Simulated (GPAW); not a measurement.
# TiAu (P-6m2) in GPAW: equation of state with r2SCAN

Aim: the equation of state of TiAu with r2SCAN.

Program: GPAW 26.7.0. These are calculated values, not measurements. Logs are shortened: lines on timing, memory, paths and dates and some standing lists are left out, and cuts for length are marked. The log counts tension as positive stress, the text compression.

## 1. The crystal as given

The structure is hexagonal, space group P-6m2 (No. 187). The conventional cell has a = 2.986 Å, b = 2.986 Å, c = 4.554 Å, α = 90.00°, β = 90.00°, γ = 120.00°. Around Au (site symmetry -6m2) lie 6 Ti at 2.86 Å and 6 Au at 2.99 Å. Ti (site symmetry -6m2) is surrounded by 6 Au at 2.86 Å and 6 Ti at 2.99 Å.

Measurements of this composition are mostly on another form, of space group No. 51.

## 2. Equation of state, r2SCAN

The input, run.py:

```python
from ase import Atoms
from ase.eos import EquationOfState
from ase.io import Trajectory
from ase.units import GPa
from gpaw import GPAW, PW

atoms = Atoms(['Au', 'Ti'],
              cell=[[2.9864759274, 0.0, 0.0],
                    [-1.4932379637, 2.5863640209, 0.0],
                    [0.0, 0.0, 4.554018]],
              scaled_positions=[[0.3333333333, 0.6666666667, 0.5],
                                [0.0, 0.0, 0.0]],
              pbc=True)

traj = Trajectory('eos.traj', 'w')
volumes, energies = [], []
for x in [0.94, 0.96, 0.98, 1.0, 1.02, 1.04, 1.06]:
    a = atoms.copy()
    a.set_cell(atoms.cell * x**(1 / 3), scale_atoms=True)
    calc = GPAW(mode=PW(600),
                xc='MGGA_X_R2SCAN+MGGA_C_R2SCAN',
                kpts={'size': (8, 8, 5), 'gamma': True},
                occupations={'name': 'fermi-dirac', 'width': 0.05},
                nbands=24,
                convergence={'density': 1e-05, 'energy': 1e-05},
                maxiter=150,
                txt=f'eos-{x:.2f}.txt')
    a.calc = calc
    energies.append(a.get_potential_energy(force_consistent=True))
    volumes.append(a.get_volume())
    p = -a.get_stress()[:3].mean() / GPa
    calc.write(f'eos-{x:.2f}.gpw')
    traj.write(a)
    print(f'{x:.2f} {volumes[-1]:10.4f} A^3 {energies[-1]:14.6f} eV {p:9.3f} GPa', flush=True)

v0, e0, B = EquationOfState(volumes, energies, eos='birchmurnaghan').fit()
print(f'V0 = {v0:.4f} A^3, E0 = {e0:.6f} eV, B0 = {B / GPa:.2f} GPa')
```

Potentials or basis: GPAW PAW data sets (gpaw-data 1.2.1), pw.

Launch:

```
$ OMP_NUM_THREADS=1 python run.py
```

What it wrote:

```text
__  _  _
 | _ |_)|_||  |
 |__||  | ||/\| - 26.7.0

Input parameters:
  mode=PW(ecut=600.0),
  convergence={'density': 1e-05, 'energy': 1e-05},
  kpts=MonkhorstPack(size=(8, 8, 5), gamma=True),
  maxiter=150,
  nbands=24,
  occupations=Occupations(name='fermi-dirac', width=0.05),
  xc=XC(name='MGGA_X_R2SCAN+MGGA_C_R2SCAN')

Diagonalizing LCAO Hamiltonian
Converting LCAO to pw mode

        Au

       Ti

Atoms  # Å, Bohr magnetons
|   | symbol |         x |        y |        z |    initial magnetic moments |
|---|--------|-----------|----------|----------|-----------------------------|
| 0 |     Au | -0.000000 | 1.689044 | 2.230526 | ( 0.0000,  0.0000,  0.0000) |
| 1 |     Ti |  0.000000 | 0.000000 | 0.000000 | ( 0.0000,  0.0000,  0.0000) |

Unit cell  # Å
| periodic |         x |        y |        z |  lengths |     angles |
|----------|-----------|----------|----------|----------|------------|
|      yes |  2.925510 | 0.000000 | 0.000000 | 2.925510 |  90.000000 |
|      yes | -1.462755 | 2.533566 | 0.000000 | 2.925510 |  90.000000 |
|      yes |  0.000000 | 0.000000 | 4.461053 | 4.461053 | 120.000000 |

Number of symmetries: 12
Symmetry operations  # r_c * U_cc + t_c -> r_c
|    | kind |            matrix            |
|----|------|------------------------------|
|  0 |  σ   |  1, 1, 0,  0,-1, 0,  0, 0, 1 |
|  1 |  C2  |  1, 1, 0,  0,-1, 0,  0, 0,-1 |
|  2 |  E   |  1, 0, 0,  0, 1, 0,  0, 0, 1 |
|  3 |  σ   |  1, 0, 0,  0, 1, 0,  0, 0,-1 |
|  4 |  C3  |  0, 1, 0, -1,-1, 0,  0, 0, 1 |
|  5 |  S3  |  0, 1, 0, -1,-1, 0,  0, 0,-1 |
|  6 |  σ   |  0,-1, 0, -1, 0, 0,  0, 0, 1 |
|  7 |  C2  |  0,-1, 0, -1, 0, 0,  0, 0,-1 |
|  8 |  σ   | -1, 0, 0,  1, 1, 0,  0, 0, 1 |
|  9 |  C2  | -1, 0, 0,  1, 1, 0,  0, 0,-1 |
| 10 |  C3  | -1,-1, 0,  1, 0, 0,  0, 0, 1 |
| 11 |  S3  | -1,-1, 0,  1, 0, 0,  0, 0,-1 |

BZ-sampling:
  Number of BZ points: 320
  Number of IBZ points: 30

  Monkhorst-Pack size: [8, 8, 5]
  Monkhorst-Pack shift: [0.0625, 0.0625, 0.0]

K-points  # in reciprocal-cell coordinates
|     |                                coordinates |     weight |
|-----|--------------------------------------------|------------|
|   0 | (  0.00000000,   0.00000000,   0.00000000) | 0.00312500 |
|   1 | (  0.00000000,   0.00000000,   0.20000000) | 0.00625000 |
|   2 | (  0.00000000,   0.00000000,   0.40000000) | 0.00625000 |
|   3 | (  0.12500000,   0.00000000,   0.00000000) | 0.01875000 |
|   4 | (  0.12500000,   0.00000000,   0.20000000) | 0.03750000 |
|   5 | (  0.12500000,   0.00000000,   0.40000000) | 0.03750000 |
|   6 | (  0.25000000,  -0.12500000,   0.00000000) | 0.01875000 |
|   7 | (  0.25000000,  -0.12500000,   0.20000000) | 0.03750000 |
|   8 | (  0.25000000,  -0.12500000,   0.40000000) | 0.03750000 |
|   9 | (  0.25000000,   0.00000000,   0.00000000) | 0.01875000 |
| ... |                                            |            |
|  29 | (  0.50000000,   0.50000000,   0.40000000) | 0.01875000 |

Plane wave coefficients: 1118
Cutoff: 600.0 eV

Spin-components: 1 (collinear spins)
Bands:           24
Projectors:      12
Spin-degeneracy: 2
Datatype:        complex128

Parallelization:
  kpt:    1
  domain: 1
  band:   1

Density:
  Valence electrons: 23.0
  Components: 1
  Grid points: [18 18 27]
  Charge: 0.0  # |e|

Potential:
  Grid points: [18 18 27]

species:
  Au:
    name:    Gold
    Z:       79.0
    valence: 11
    core:    68
    charge:  0.0  # [|e|]
    compensation charges:
      type: gauss
      rc: 0.42  # [Å]
      lmax: 2
    cutoffs:
      filter: 2.33  # [Å]
      core: 2.81  # [Å]
    projectors
    | kind |    occ | energy [eV] | rcut [Å] |
    |------|--------|-------------|----------|
    |   6s |  1.000 |      -5.728 |    1.323 |
    |   6p |  0.000 |      -0.775 |    1.323 |
    |   5d | 10.000 |      -6.891 |    1.323 |
    |    s |        |      21.484 |    1.323 |
    |    p |        |      26.436 |    1.323 |
    |    d |        |      20.321 |    1.323 |

    Using partial waves for Au as LCAO basis

  Ti:
    name:    Titanium
    Z:       22.0
    valence: 12
    core:    10
    charge:  0.0  # [|e|]
    compensation charges:
      type: gauss
      rc: 0.38  # [Å]
      lmax: 2
    cutoffs:
      filter: 2.23  # [Å]
      core: 1.02  # [Å]
    projectors
    | kind |    occ | energy [eV] | rcut [Å] |
    |------|--------|-------------|----------|
    |   3s |  2.000 |     -62.623 |    1.270 |
    |   4s |  2.000 |      -4.466 |    1.270 |
    |   3p |  6.000 |     -38.862 |    1.058 |
    |   4p |  0.000 |      -1.466 |    1.058 |
    |   3d |  2.000 |      -4.258 |    1.058 |
    |    d |        |      22.953 |    1.058 |

    Using partial waves for Ti as LCAO basis

Reference energy: -539822.285391  # eV

eigensolver:
  PPCG
  Converge bands: occupied
  niter=2

density mixing:
  MSR1-Mixer
  Pratt-step length: 0.05
  Maximum mixing coefficient: 0.75
  Old densities: 10
  SVD Regularization: 0.005
  Good broyden scale: 1.0
  Trust region scale: 1.0
  Backstep threshold: 4.0
  History deletion threshold: 6.0
  Fourier metric: weight=20.0, sigma=0.015

occupation numbers:
  Fermi-Dirac:
    width: 0.0500  # eV

poisson solver:
  ecut: 4800.0  # eV

xc functional:
  name: MGGA_X_R2SCAN+MGGA_C_R2SCAN with 2 nearest neighbor stencil

convergence criteria:
[... 6 lines left out ...]
|iter     | |      energy | eigst |  dens |
|---------|-|-------------|-------|-------|
|iter:   1| |  -37.935530 | +0.07 |       |
|iter:   2| |  -31.328505 | -1.47 | -0.87 |
|iter:   3| |  -31.173664 | -2.33 | -1.17 |
|iter:   4| |  -30.896424 | -1.97 | -1.28 |
|iter:   5| |  -30.896121 | -2.26 | -1.68 |
|iter:   6| |  -30.873989 | -3.22 | -1.93 |
|iter:   7| |  -30.875639 | -2.78 | -2.17 |
|iter:   8| |  -30.874030 | -4.65 | -2.48 |
|iter:   9| |  -30.873739 | -5.12 | -2.84 |
|iter:  10| |  -30.873732 | -6.06 | -3.38 |
|iter:  11| |  -30.873734c| -6.48 | -3.82 |
|iter:  12| |  -30.873735c| -7.77c| -4.43 |
|iter:  13| |  -30.873735c| -7.85c| -4.93 |
|iter:  14| |  -30.873735c| -8.34c| -5.40c|

Converged in 14 steps
Energy contributions relative to reference atoms: (reference = -539822.285391)

Energy contributions:
  Kinetic:           8.034436
  Coulomb:          -8.595774
  Zero:              0.048818
  External:          0.000000
  Xc:              -30.347355
  Entropy:          -0.027723
  Spinorbit:         0.000000
  ----------------------------
  Free energy:     -30.887597
  Extrapolated:    -30.873735

dipole moment: (-7.711003, -6.299724, -14.198499)  # |e|*Ang

Fermi level: 9.993
Eigenvalues  # (at kpt = [0.000, 0.000, 0.000])
| band index |      eig [eV] | occ [0-2] |
|------------|---------------|-----------|
|          0 |       -49.354 |     2.000 |
|        ... |               |           |
|          3 |       -24.243 |     2.000 |
|          4 |         0.578 |     2.000 |
|          5 |         3.185 |     2.000 |
|          6 |         4.725 |     2.000 |
|          7 |         4.725 |     2.000 |
|          8 |         5.834 |     2.000 |
|          9 |         5.834 |     2.000 |
|         10 |         9.037 |     2.000 |
|         11 |        10.014 |     0.790 |
|         12 |        10.963 |     0.000 |
|         13 |        10.963 |     0.000 |
|         14 |        12.521 |     0.000 |
|         15 |        12.521 |     0.000 |
|         16 |        17.426 |     0.000 |
|         17 |        25.198 |     0.000 |
|         18 |        28.341 |     0.000 |
|        ... |               |           |
|         23 |        32.207 |     0.000 |

No gap
No difference between direct/indirect transitions

Stress tensor  # eV/Ang^3
|         x |         y |         z |
|-----------|-----------|-----------|
| -0.040241 |  0.000000 |  0.000000 |
|  0.000000 | -0.040241 |  0.000000 |
|  0.000000 |  0.000000 | -0.041119 |

# Writing to eos-0.94.gpw (mode='')
```

It took 6.8 min on 1 thread of Arm Neoverse V2, shared host; peak memory 1.1 GiB.

Results:

| Item | Value |
| --- | --- |
| Equilibrium volume | 17.29 Å³/atom (rough: see the caveat) |
| Bulk modulus at fixed shape and positions | 139 GPa (rough) |

Energy against volume, from the lowest point:
| volume (Å³/atom) | energy (meV/atom) |
| --- | --- |
| 16.533 | 15.55 |
| 16.884 | 4.24 |
| 17.236 | 0.00 |
| 17.588 | 2.12 |
| 17.940 | 9.91 |
| 18.291 | 22.69 |
| 18.643 | 39.95 |

Caveat: with these Cu and Au data sets, volumes or pressures lay over 1.5 % or 2 GPa off other programs in two to four cells of ten; the cell was scaled at fixed shape and fractional positions, which overstates the stiffness of a crystal with free parameters, most of all of layers and chains; the PAW data sets were made with another functional, which shifts forces and pressure a little. The run has no spin-orbit coupling, so splittings on Au are missing.

## 3. The reference run

An earlier run on the cell as given: functional PBE; potentials or basis GPAW PAW data sets (gpaw-data 1.2.1); cutoff 600 eV; basis pw; k mesh 10 × 10 × 6; occupations fermi-dirac, width 0.05 eV; no spin polarisation.

- Pressure: -0.7 GPa
- Band gap on the k mesh: none (metal or under the smearing width)
